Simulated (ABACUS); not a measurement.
**Sn2Pt in ABACUS: the effect of functional**

The system is Sn2Pt.

```xyz
3
Lattice="-3.2338 0.0000 3.2338 0.0000 3.2338 3.2338 -3.2338 3.2338 0.0000" Properties=species:S:1:pos:R:3 pbc="T T T"
Pt    0.0000    0.0000    0.0000
Sn   -1.6169    1.6169    1.6169
Sn   -4.8507    4.8507    4.8507
```

The cell isn't the ideal one: volume scaled by 1.02.

Alike in all runs:

```yaml
Program: ABACUS 3.10.1
Task: equation of state
Potentials_or_basis: SG15 ONCV 1.2 PBE
Cutoff: 1143 eV
Density_cutoff: 4572 eV
Basis: plane waves
k_mesh: 5 × 5 × 5
Occupations: fermi-dirac, width 0.05 eV
Spin: no spin polarisation
```

| functional | pressure (GPa) |
| --- | --- |
| LDA | -4.6 |
| PBEsol | ? |
| TPSS | 0.9 |

Problem. What does the run with functional PBEsol give?

Solution. Pressure -1.4 GPa.

Caveats: the potentials were made for another functional, which shifts forces and pressure.

Timing: 3 timed runs behind this (inputs of 3 atoms) needed 12 to 49 s of wall time each, on 4 MPI ranks of Intel Xeon Platinum 8375C (Ice Lake). The hosts were shared with other jobs.
